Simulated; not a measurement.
# Lattice vibrations of AlGaN₂ at Γ at 15 GPa

All numbers below come from DFT PBE, scalar-relativistic, plane waves, PAW. Settings: 420 eV plane-wave cutoff, Γ-centred 12×12×6 mesh, fixed occupations. No spin polarisation. Phonons by linear response, acoustic sum rule imposed.

The cell, relaxed at 15 GPa:
```yaml
crystal:
  lattice:
    - [3.09979, 0.00000, 0.00000]
    - [-1.54990, 2.68450, 0.00000]
    - [0.00000, 0.00000, 5.01870]
  atoms:
    - { symbol: Al, position: [0.00000, 0.00000, 0.99978] }
    - { symbol: Ga, position: [0.66667, 0.33333, 0.49698] }
    - { symbol: N, position: [0.66667, 0.33333, 0.11143] }
    - { symbol: N, position: [0.00000, 0.00000, 0.62821] }
```

Other phases may be more stable at this pressure.

(1) Is this structure stable against zone-centre distortions?

(2) List the optical modes at Γ without the LO field (i marks imaginary ones).

Answers

(1) Yes, at Γ: no optical mode is imaginary. Strains and other wave vectors aren't tested by this run.

(2)
```
frequency (THz) degeneracy IR intensity of the level ((D/Å)²/amu)
           5.33           2                                    0.03
          13.13           1                                    2.04
          18.18           2                                   27.97
          18.89           1                                   29.07
          20.62           2                                   30.31
          22.43           1                                    1.90
```

Cost: 1 run of about 5.2 core-minutes, on Intel Xeon Platinum 8259CL (Skylake/Cascade Lake) (shared hosts).